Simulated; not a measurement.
# CuNiAu (P3m1): equation of state

How stiff is CuNiAu in PBEsol, and what volume does it want? The cell is scaled to several volumes.

All numbers are computed with an electronic-structure code; they aren't measurements. Logs are shortened: lines on timing, memory, paths and dates and some standing lists are left out, and cuts for length are marked.

### 1 The structure

It takes space group P3m1 (No. 156, trigonal). Conventional cell: a = 2.746 Å, b = 2.746 Å, c = 6.341 Å, α = 90.00°, β = 90.00°, γ = 120.00°. Around Au (site symmetry 3m) lie 3 Ni at 2.71 Å and 3 Cu at 2.74 Å and 6 Au at 2.75 Å. Around Cu (site symmetry 3m) lie 3 Ni at 2.48 Å and 3 Au at 2.74 Å and 6 Cu at 2.75 Å. Around Ni (site symmetry 3m) lie 3 Cu at 2.48 Å and 3 Au at 2.71 Å and 6 Ni at 2.75 Å.

The cell comes from a database or a generator and needn't be the stable form of this composition.

### 2 Single point, PBEsol, collinear spin, ferromagnetic start, 12.97 Å³/atom (volume scaled by 0.94)

input.yaml reads:

```yaml
crystal:
  lattice:
    - [2.6897699802, 0.0, 0.0]
    - [-1.3448849901, 2.3294091331, 0.0]
    - [0.0, 0.0, 6.2115350585]
  atoms:
    - { symbol: Au, position: [0.3333333333, 0.6666666667, 0.997856] }
    - { symbol: Cu, position: [0.0, 0.0, 0.350923], spin: 0.6 }
    - { symbol: Ni, position: [0.6666666667, 0.3333333333, 0.651221], spin: 1.0 }
hamiltonian:
  xc: pbesol
  pseudopotentials: { kind: paw }
magnetization:
  spin_polarized: true
kpoints:
  mp_grid: { grid: [11, 11, 4] }
scf:
  occupations: { method: fermi_dirac, width: 0.05 }
output:
  forces: true
  stress: true
  eigenvalues: true
  write_density: true
  write_potential: true
  elf: true
  volumetric_format: npy
```

Potentials or basis: built-in PAW.

Command:

```
dft run input.yaml --threads 2 --pin off --max-ram 5632MiB --backend cpu --events-out ev --progress --plain --runs-dir out
```

Output:

```text
Warning: RAYON_NUM_THREADS=2 ignored (pool sized by the plan → 2); use --threads N
Engine: dft, aarch64-unknown-linux-gnu
Pseudopotentials: kind: paw
Pseudopotential: Au, paw, valence charge 19, recommended cutoff 420 eV (normal), Au.paw
Pseudopotential: Cu, paw, valence charge 19, recommended cutoff 420 eV (normal), Cu.paw
Pseudopotential: Ni, paw, valence charge 18, recommended cutoff 420 eV (normal), Ni.paw
Functional definition: PBEsol
  exchange = pbesol_x
  correlation = pbesol_c
Crystal: 3 atoms, lattice volume = 38.919 Å³
Basis set: ecut = 420 eV, 759 PW (Γ), exchange–correlation on 36×36×90 points (8 copies of the dense FFT grid, shifted against one another)
Bands: 35, of which v1, the nominal top of the filled ones, is band 28 counted from 1 (27 counted from 0)
Symmetry: 6 space group operations
Space group: P3m1 (ITA 156), of the structure as read, at distance tolerance 3.4e-5 Å
Magnetic group: BNS 156.49 (UNI 1279), of the structure as read, at distance tolerance 3.4e-5 Å
k-points: 58 of 484 (time reversal used)
Non-local potential: Au, projectors of the file, l = 0: 3, l = 1: 2, l = 2: 2, l = 3: 1
Non-local potential: Cu, projectors of the file, l = 0: 3, l = 1: 2, l = 2: 3, l = 3: 1
Non-local potential: Ni, projectors of the file, l = 0: 3, l = 1: 2, l = 2: 3, l = 3: 1
PAW form: soft (Blöchl's): semilocal exchange-correlation on the pseudo side does not see the compensation charge
PAW frozen core: Au, regenerated for the run's functional, and the local potential with it (the file was generated under x = pbe(κ = 0.804, μ = 0.2195149727645171), c = pbe(β = 0.06672455060314922))
PAW frozen core: Cu, regenerated for the run's functional, and the local potential with it (the file was generated under x = pbe(κ = 0.804, μ = 0.2195149727645171), c = pbe(β = 0.06672455060314922))
PAW frozen core: Ni, regenerated for the run's functional, and the local potential with it (the file was generated under x = pbe(κ = 0.804, μ = 0.2195149727645171), c = pbe(β = 0.06672455060314922))
PAW one-centre angular grid: Au, 590 points (default); XC on 64 Gauss nodes
PAW one-centre angular grid: Cu, 590 points (default); XC on 64 Gauss nodes
PAW one-centre angular grid: Ni, 590 points (default); XC on 64 Gauss nodes
Initial density: superposition of atomic densities (chi_scale 0.1, normalization cell, long waves kept (reshape's long-wave potential 0.26 eV rms))
Starting moments: Σ|m| = 1.6 μB on 2 of 3 sites
Initial wavefunctions: pseudopotential atomic-orbital guess
Functional: x = pbesol(κ = 0.804, μ = 0.12345679012345678), c = pbesol(β = 0.046)
SCF iter   1: F=—  HF=-25407.632569 eV  |F-HF|=—  |Δ(HF+E_count)|=         —  Δρ=2.34e-1 (↑1.40e-1 ↓2.34e-1)  dr2=1.29e2  dr2_m=1.98e0  M=0.128 μB ∫|m|=0.183 μB  β_m=0.30  ethr=3.10e-3  ⟨swp⟩=5.7  Hψ=14271  notcnv=0  defer=10
Mixer restart at iter 1: flushing history
preconditioner: auto → Kerker (q_TF=auto, 2.899 Å⁻¹)  [metal: Δε(μ)=0.009 eV  Ē_g=10.679 eV  σ=0.050 eV  W_gap=0.04  n_scr=22 (ndim 8)  ℏωp=33.7 eV  f_vac=0.000  D(μ)=3.00/eV (n_scr^D=36)]
spin=Collinear: Kerker preconditioning applied to the charge; magnetization (m = ρ↑ − ρ↓) channel mixes plain (no charge-response kernel on spin).
SCF iter   2: F=—  HF=-25403.789615 eV  |F-HF|=—  |Δ(HF+E_count)|=    3.84e0  Δρ=8.88e-2 (↑7.39e-2 ↓8.88e-2)  dr2=3.13e1  dr2_m=9.32e-1  M=0.096 μB ∫|m|=0.155 μB  β_m=0.38  ethr=3.10e-3  ⟨swp⟩=3.2  Hψ=9394  notcnv=0  defer=148
SCF iter   3: F=—  HF=-25401.741357 eV  |F-HF|=—  |Δ(HF+E_count)|=    2.05e0  Δρ=6.81e-2 (↑2.76e-2 ↓6.81e-2)  dr2=1.14e1  dr2_m=2.51e-1  M=0.028 μB ∫|m|=0.089 μB  β_m=0.39  ethr=3.10e-3  ⟨swp⟩=3.1  Hψ=7805  notcnv=0  defer=176
SCF iter   4: F=—  HF=-25400.933957 eV  |F-HF|=—  |Δ(HF+E_count)|=   8.07e-1  Δρ=2.45e-2 (↑2.45e-2 ↓2.22e-2)  dr2=2.64e0  dr2_m=2.04e-2  M=0.021 μB ∫|m|=0.048 μB  β_m=0.53  ethr=3.10e-3  ⟨swp⟩=2.5  Hψ=5993  notcnv=0  defer=186
SCF iter   5: F=—  HF=-25400.472095 eV  |F-HF|=—  |Δ(HF+E_count)|=   4.62e-1  Δρ=2.74e-2 (↑2.45e-2 ↓2.74e-2)  dr2=8.07e-1  dr2_m=2.86e-3  M=-0.010 μB ∫|m|=0.012 μB  β_m=0.48  ethr=3.10e-3  ⟨swp⟩=2.6  Hψ=6943  notcnv=0  defer=182
SCF iter   6: F=—  HF=-25400.359978 eV  |F-HF|=—  |Δ(HF+E_count)|=   1.12e-1  Δρ=2.43e-2 (↑1.98e-2 ↓2.43e-2)  dr2=5.08e-1  dr2_m=5.43e-3  M=-0.012 μB ∫|m|=0.017 μB  β_m=0.51  ethr=1.44e-3  ⟨swp⟩=2.1  Hψ=6931  notcnv=0  defer=182
SCF iter   7: F=—  HF=-25400.465931 eV  |F-HF|=—  |Δ(HF+E_count)|=   1.06e-1  Δρ=1.20e-2 (↑1.09e-2 ↓1.20e-2)  dr2=1.90e-1  dr2_m=3.90e-4  M=-0.009 μB ∫|m|=0.012 μB  β_m=0.63  ethr=9.08e-4  ⟨swp⟩=2.0  Hψ=5126  notcnv=0  defer=182
SCF iter   8: F=—  HF=-25400.471654 eV  |F-HF|=—  |Δ(HF+E_count)|=   5.72e-3  Δρ=2.83e-3 (↑2.71e-3 ↓2.83e-3)  dr2=2.67e-2  dr2_m=9.46e-5  M=-0.005 μB ∫|m|=0.009 μB  β_m=0.66  ethr=3.39e-4  ⟨swp⟩=2.0  Hψ=5450  notcnv=0  defer=182
SCF iter   9: F=—  HF=-25400.469265 eV  |F-HF|=—  |Δ(HF+E_count)|=   2.39e-3  Δρ=1.07e-3 (↑1.07e-3 ↓6.77e-4)  dr2=2.93e-3  dr2_m=8.08e-5  M=-0.003 μB ∫|m|=0.005 μB  β_m=0.83  ethr=4.77e-5  ⟨swp⟩=1.9  Hψ=4791  notcnv=0  defer=180
SCF iter  10: F=—  HF=-25400.468777 eV  |F-HF|=—  |Δ(HF+E_count)|=   4.88e-4  Δρ=4.22e-4 (↑2.69e-4 ↓4.22e-4)  dr2=1.76e-4  dr2_m=2.77e-6  M=-0.001 μB ∫|m|=0.002 μB  β_m=0.91  ethr=5.24e-6  ⟨swp⟩=1.1  Hψ=4117  notcnv=0  defer=180
SCF iter  11: F=—  HF=-25400.468776 eV  |F-HF|=—  |Δ(HF+E_count)|=   1.01e-6  Δρ=1.09e-4 (↑8.12e-5 ↓1.09e-4)  dr2=1.48e-5  dr2_m=5.97e-7  M=-0.000 μB ∫|m|=0.001 μB  β_m=0.96  ethr=3.13e-7  ⟨swp⟩=2.0  Hψ=4637  notcnv=0  defer=180
SCF iter  12: F=—  HF=-25400.468774 eV  |F-HF|=—  |Δ(HF+E_count)|=   1.47e-6  Δρ=2.51e-5 (↑1.81e-5 ↓2.51e-5)  dr2=4.55e-7  dr2_m=4.48e-8  M=-0.000 μB ∫|m|=0.000 μB  β_m=0.89  ethr=2.64e-8  ⟨swp⟩=1.0  Hψ=4064  notcnv=0  defer=180
SCF iter  13: F=—  HF=-25400.468774 eV  |F-HF|=—  |Δ(HF+E_count)|=   1.61e-7  Δρ=4.02e-5 (↑4.02e-5 ↓3.09e-5)  dr2=1.49e-6  dr2_m=1.03e-8  M=-0.000 μB ∫|m|=0.000 μB  β_m=0.89  ethr=8.12e-10  ⟨swp⟩=2.0  Hψ=7118  notcnv=0  defer=180
SCF iter  14: F=—  HF=-25400.468774 eV  |F-HF|=—  |Δ(HF+E_count)|=   1.19e-7  Δρ=1.25e-5 (↑5.30e-6 ↓1.25e-5)  dr2=6.24e-8  dr2_m=6.17e-9  M=-0.000 μB ∫|m|=0.000 μB  β_m=0.85  ethr=8.12e-10  ⟨swp⟩=2.0  Hψ=7090  notcnv=0  defer=180
SCF iter  15: F=—  HF=-25400.468774 eV  |F-HF|=—  |Δ(HF+E_count)|=   1.39e-8  Δρ=4.15e-6 (↑4.15e-6 ↓1.45e-6)  dr2=6.87e-9  dr2_m=1.58e-9  M=-0.000 μB ∫|m|=0.000 μB  β_m=0.93  ethr=1.12e-10  ⟨swp⟩=2.0  Hψ=5819  notcnv=0  defer=180
SCF iter  16: F=—  HF=-25400.468774 eV  |F-HF|=—  |Δ(HF+E_count)|=  3.49e-10  Δρ=1.79e-6 (↑1.79e-6 ↓8.77e-7)  dr2=2.47e-9  dr2_m=9.79e-11  M=-0.000 μB ∫|m|=0.000 μB  β_m=0.93  ethr=1.23e-11  ⟨swp⟩=2.0  Hψ=4997  notcnv=0  defer=180
SCF iter  17: F=-25400.468774 eV  HF=-25400.468774 eV  |F-HF|=2.00e-10  |Δ(HF+E_count)|=  5.60e-10  Δρ=5.90e-7 (↑4.71e-7 ↓5.90e-7)  dr2=3.12e-10  dr2_m=1.71e-12  M=-0.000 μB ∫|m|=0.000 μB  ethr=4.40e-12  ⟨swp⟩=11.4  Hψ=25820  notcnv=0
SCF 1 converged in 17 iterations: F = -25400.468774 eV  dr2 = 3.12e-10
WARN: the starting moments were not kept: the SCF closed with an absolute magnetisation of 3.8e-6 μB, where they sum to 1.6 μB in size (2 sites). That is at most 0.1 of that sum. Measured as dr2_m measures the in/out step, that magnetisation stands 2.9e-11 eV from none, at or under the dr2_threshold of 1.0e-7 eV: it is no larger than a step whose dr2_m would equal this threshold. The system may hold no moment; this SCF shows only that its start led to no more than that. To try another start: raise the starting moments (crystal.atoms[].spin, magnetization.per_species, magnetization.initial_magnetization, or on a non-collinear deck that types none of these the spinor_matrix: blocks that start its atoms; where the total moment is fixed, keep their sum and leave initial_magnetization as it is; typed ones take the place of any that the run laid by itself, positive ones on a crystal's lanthanoids without a Hubbard term where scf.initial_density.shell_occupations: [] is typed) or, if the notice of its spin-set hold's release reads "site moments contracting" or "site moments show no strong build", lengthen the hold (scf.mixing.spin_hold: { on: { confirm: 4 } }). Each may lead to a state that holds a moment. A second SCF, from the converged charge density, with the starting moments and any scf.initial_density.shell_occupations laid on it anew, would have followed, and was not run: the deck does not ask for one (magnetization.retry_lost_moments is false, the default). To let it run, set magnetization.retry_lost_moments: true and run the deck again, where that key's refused combinations let it; where memory then withholds it, that run's warning says so.
SCF converged after 17 iterations
Magnetization: -0.0000 μB (28.0000 up, 28.0000 down)
Absolute magnetization: 0.0000 μB (∫|ρ↑−ρ↓|, with the PAW one-centre terms)
Spin contamination: 0.0000 ħ² per cell (⟨S²⟩ above its minimum at these occupations)
Per-site moments (μB) at R_I (Å): [(1.1231696488078994e-7, 1.0950778158297434), (6.427498814755736e-8, 1.0011952046487615), (-3.063623474285245e-6, 1.0011952046487615)]
Free energy (F): -25400.468774 eV
Harris-Foulkes:  -25400.468774 eV  (|F-HF|=2.00e-10)
Internal energy: -25400.455880 eV  (E = F + TS)
E sigma→0 (E₀):  -25400.462327 eV
Entropy (-TS):   -0.012895 eV (-4.298 meV/atom)
Fermi energy:    19.106926 eV
--- Per-component energies (eV) ---
  E_band       = -811.358731
  E_kinetic    = 1190.066440
  E_local      = -9327.195966  (includes V_loc(G=0)·N_el)
  E_nonlocal   = 1110.324142
  E_hartree    = 4030.011335
  E_xc         = -400.605563
  E_vxc        = -500.038966  (∫ρ·V_xc dr)
  E_paw        = -12791.276832  (= ΣΔE_a)
  E_vpaw       = -1344.540769  (= ΣTr[D̂ρ^β])
  E_aug_tail   = 0.002099  (compensation charges beyond the density's cutoff)
  E_ewald      = -9212.494506
  E_core_change = 0.712970  (= ΣΔE_core)
  E_smearing   = -0.012895  (= −TS)
  E_closure    = -0.000000  (closes the sum)
  Σ components = -25400.468774   (vs F -25400.468774, Δ=0.00e0)
--- Forces (eV/Å), atoms counted from 1 ---
  atom   1  Au     0.00000000     0.00000000     0.03321964
  atom   2  Cu     0.00000000     0.00000000    -0.07757628
  atom   3  Ni     0.00000000    -0.00000000     0.04436145
  max |Σ_I F_I| component: 4.82e-6 eV/Å
--- Stress (GPa, compression-positive) ---
        3.533865       0.000000       0.000000
        0.000000       3.533865      -0.000000
        0.000000      -0.000000       3.246717
  P = ⅓ Tr σ = 3.4381 GPa (34.381 kbar)
--- Band table (eV; the first three rows and the last of 116) ---
  k-point 0 ↑: bands = ["-92.8960", "-86.8972", "-83.2161", "-50.4628", "-50.3811", "-50.3811", "-43.7678", "-43.7332", "-43.7332", "-38.2906", "-38.1303", "-38.1303", "8.9096", "11.4483", "13.9398", "13.9398", "13.9635", "15.2401", "15.7961", "15.7961", "16.3549", "16.5947", "16.5947", "17.0912", "17.0912", "17.6562", "18.0037", "18.0037", "18.6590", "18.6590", "29.0174", "29.7849", "34.5451", "39.0299", "39.1297"]
  k-point 1 ↑: bands = ["-92.8960", "-86.8972", "-83.2161", "-50.4628", "-50.3812", "-50.3812", "-43.7678", "-43.7332", "-43.7332", "-38.2906", "-38.1303", "-38.1303", "9.0481", "11.4141", "13.0633", "13.9405", "13.9405", "15.5386", "15.8402", "15.8402", "16.5947", "16.5947", "16.9817", "16.9817", "17.0186", "18.0178", "18.0213", "18.0213", "18.7121", "18.7121", "26.1333", "32.8927", "34.5223", "38.6100", "38.6100"]
  k-point 2 ↑: bands = ["-92.8961", "-86.8972", "-83.2161", "-50.4628", "-50.3812", "-50.3812", "-43.7678", "-43.7332", "-43.7332", "-38.2906", "-38.1303", "-38.1303", "9.2148", "11.3496", "12.5022", "13.9411", "13.9411", "15.6116", "15.8931", "15.8931", "16.5829", "16.5829", "16.8849", "16.8849", "17.2288", "18.0307", "18.0307", "18.7640", "18.7640", "18.9237", "24.4672", "34.4950", "34.9659", "38.3134", "38.3134"]
  k-point 57 ↓: bands = ["-92.8912", "-86.8710", "-83.2076", "-50.4567", "-50.4171", "-50.4085", "-43.7900", "-43.7763", "-43.7578", "-38.4302", "-38.3577", "-38.2378", "12.8792", "13.1233", "13.6408", "14.1126", "14.1694", "15.6722", "15.8099", "16.2032", "16.3743", "16.7588", "17.7260", "18.0343", "18.1186", "18.3156", "18.7384", "21.8166", "22.5889", "22.9649", "23.4682", "25.0552", "25.7731", "30.3996", "30.4196"]
```

It took 21 s on 2 threads of Arm Neoverse V1, shared host; peak memory 0.41 GiB.

What came out:

```
Free energy            : -25400.4688 eV
Pressure               : 3.4 GPa
Largest force          : 0.078 eV/Å
Band gap on the k mesh : none (metal or under the smearing width)
Net moment             : 0.00 μB per cell
Absolute moment        : 0.00 μB per cell
```

Caveat: the PAW data sets come from PBE, with cores solved anew for the run's functional, which leaves a small shift of forces and pressure; the starting moments weren't kept.

### 3 Single point, PBEsol, collinear spin, ferromagnetic start, 13.25 Å³/atom (volume scaled by 0.96)

Changes to input.yaml since step 2:

```diff
@@ -2,5 +2,5 @@
   lattice:
-    - [2.6897699802, 0.0, 0.0]
-    - [-1.3448849901, 2.3294091331, 0.0]
-    - [0.0, 0.0, 6.2115350585]
+    - [2.7087126464, 0.0, 0.0]
+    - [-1.3543563232, 2.3458139633, 0.0]
+    - [0.0, 0.0, 6.2552797044]
   atoms:
```

Potentials or basis: built-in PAW.

Command:

```
dft run input.yaml --threads 2 --pin off --max-ram 5632MiB --backend cpu --events-out ev --progress --plain --runs-dir out
```

It took 22 s on 2 threads of Arm Neoverse V1, shared host; peak memory 0.42 GiB.

It converged, with:

- Free energy: -25400.4759 eV
- Pressure: -0.6 GPa
- Largest force: 0.060 eV/Å
- Band gap on the k mesh: none (metal or under the smearing width)
- Net moment: 0.00 μB per cell
- Absolute moment: 0.00 μB per cell

Caveat: the PAW data sets come from PBE, with cores solved anew for the run's functional, which leaves a small shift of forces and pressure; the starting moments weren't kept.

### 4 Single point, PBEsol, collinear spin, ferromagnetic start, 13.52 Å³/atom (volume scaled by 0.98)

Changes to input.yaml since step 3:

```diff
@@ -2,5 +2,5 @@
   lattice:
-    - [2.7087126464, 0.0, 0.0]
-    - [-1.3543563232, 2.3458139633, 0.0]
-    - [0.0, 0.0, 6.2552797044]
+    - [2.7273940136, 0.0, 0.0]
+    - [-1.3636970068, 2.3619925019, 0.0]
+    - [0.0, 0.0, 6.2984209277]
   atoms:
@@ -22,5 +22 @@
   eigenvalues: true
-  write_density: true
-  write_potential: true
-  elf: true
-  volumetric_format: npy
```

Command:

```
dft run input.yaml --threads 2 --pin off --max-ram 5632MiB --backend cpu --events-out ev --progress --plain --runs-dir out
```

Wall time 37 s (2 threads of Arm Neoverse V1, shared host); peak memory 0.74 GiB.

Results (log left out):

| Property | Result |
| --- | --- |
| Free energy | -25400.4635 eV |
| Pressure | -4.1 GPa |
| Largest force | 0.043 eV/Å |
| Band gap on the k mesh | none (metal or under the smearing width) |
| Net moment | 0.00 μB per cell |
| Absolute moment | 0.00 μB per cell |

Caveat: the PAW data sets come from PBE, with cores solved anew for the run's functional, which leaves a small shift of forces and pressure; the starting moments weren't kept.

### 5 Single point, PBEsol, collinear spin, ferromagnetic start, 13.80 Å³/atom

Changes to input.yaml since step 4:

```diff
@@ -2,5 +2,5 @@
   lattice:
-    - [2.7273940136, 0.0, 0.0]
-    - [-1.3636970068, 2.3619925019, 0.0]
-    - [0.0, 0.0, 6.2984209277]
+    - [2.7458229106, 0.0, 0.0]
+    - [-1.3729114553, 2.3779523948, 0.0]
+    - [0.0, 0.0, 6.3409791168]
   atoms:
```

Command:

```
dft run input.yaml --threads 2 --pin off --max-ram 5632MiB --backend cpu --events-out ev --progress --plain --runs-dir out
```

Wall time 36 s (2 threads of Arm Neoverse V1, shared host); peak memory 0.73 GiB.

The run converged. Its results:

- Free energy: -25400.4340 eV
- Pressure: -7.2 GPa
- Largest force: 0.041 eV/Å
- Band gap on the k mesh: none (metal or under the smearing width)
- Net moment: 0.00 μB per cell
- Absolute moment: 0.00 μB per cell

Caveat: the PAW data sets come from PBE, with cores solved anew for the run's functional, which leaves a small shift of forces and pressure; the starting moments weren't kept.

### 6 Single point, PBEsol, collinear spin, ferromagnetic start, 14.08 Å³/atom (volume scaled by 1.02)

Changes to input.yaml since step 5:

```diff
@@ -2,5 +2,5 @@
   lattice:
-    - [2.7458229106, 0.0, 0.0]
-    - [-1.3729114553, 2.3779523948, 0.0]
-    - [0.0, 0.0, 6.3409791168]
+    - [2.7640076982, 0.0, 0.0]
+    - [-1.3820038491, 2.3937008829, 0.0]
+    - [0.0, 0.0, 6.3829735798]
   atoms:
```

Potentials or basis: built-in PAW.

Command:

```
dft run input.yaml --threads 2 --pin off --max-ram 5632MiB --backend cpu --events-out ev --progress --plain --runs-dir out
```

It took 41 s on 2 threads of Arm Neoverse V1, shared host; peak memory 0.75 GiB.

Results (log left out):

```yaml
Free_energy: -25400.3894 eV
Pressure: -9.9 GPa
Largest_force: 0.037 eV/Å
Band_gap_on_the_k_mesh: none (metal or under the smearing width)
Net_moment: 0.00 μB per cell
Absolute_moment: 0.00 μB per cell
```

Caveat: the PAW data sets come from PBE, with cores solved anew for the run's functional, which leaves a small shift of forces and pressure; the starting moments weren't kept.

(Continued in part 2 of 2.)
